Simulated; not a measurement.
# LuSe, one cell by several methods

```
Lu Se
1.0
     0.00000    2.79727    2.79727
     2.79727    0.00000    2.79727
     2.79727    2.79727    0.00000
Lu Se
1 1
Direct
  0.00000 0.00000 0.00000
  0.50000 0.50000 0.50000
```

Atom numbers follow the list: Lu1, Se2.

The conventional cell has a = 5.595 Å, b = 5.595 Å, c = 5.595 Å, α = 90.00°, β = 90.00°, γ = 90.00°. Around Lu (atom 1) lie 6 Se at 2.80 Å. Around Se (atom 2) lie 6 Lu at 2.80 Å.

Structure from Materials Project entry mp-414 (possibly hypothetical), not relaxed further.

No spin–orbit coupling, which matters for the heavy atoms here.

All numbers are computed: DFT, PBE, PAW with the program's default frozen-core files, scalar-relativistic; DFT, PBE, all-electron LAPW, scalar-relativistic.

For PAW: a Γ-centred 10×10×10 k mesh, Fermi–Dirac smearing of 0.05 eV, cutoff 420 eV, no spin polarisation. LAPW targets a basis error of 0.5 meV/atom. The runs share mesh, smearing and spin set-up. Plane-wave (PAW) pressures include the program's estimate of the Pulay term.

Stress and pressure are positive in compression.

Levels count from the Fermi level.

PAW results:

```csv
quantity,PAW
pressure (GPa),2.07
highest filled level at X (eV),-2.407
lowest empty level at X (eV),1.042
highest filled level at Γ (eV),-0.260
```

Question: What does LAPW (all electrons) give for the same quantities?

Answer: 
```json
{"quantity": "pressure (GPa)", "LAPW": "2.07"}
{"quantity": "highest filled level at X (eV)", "LAPW": "-2.407"}
{"quantity": "lowest empty level at X (eV)", "LAPW": "1.042"}
{"quantity": "highest filled level at Γ (eV)", "LAPW": "-0.260"}
```

Of two timed runs behind this (inputs of 2 atoms), the shorter took 17 s of wall time and the longer 19 s, on one thread (processor not recorded). The program was a development build.
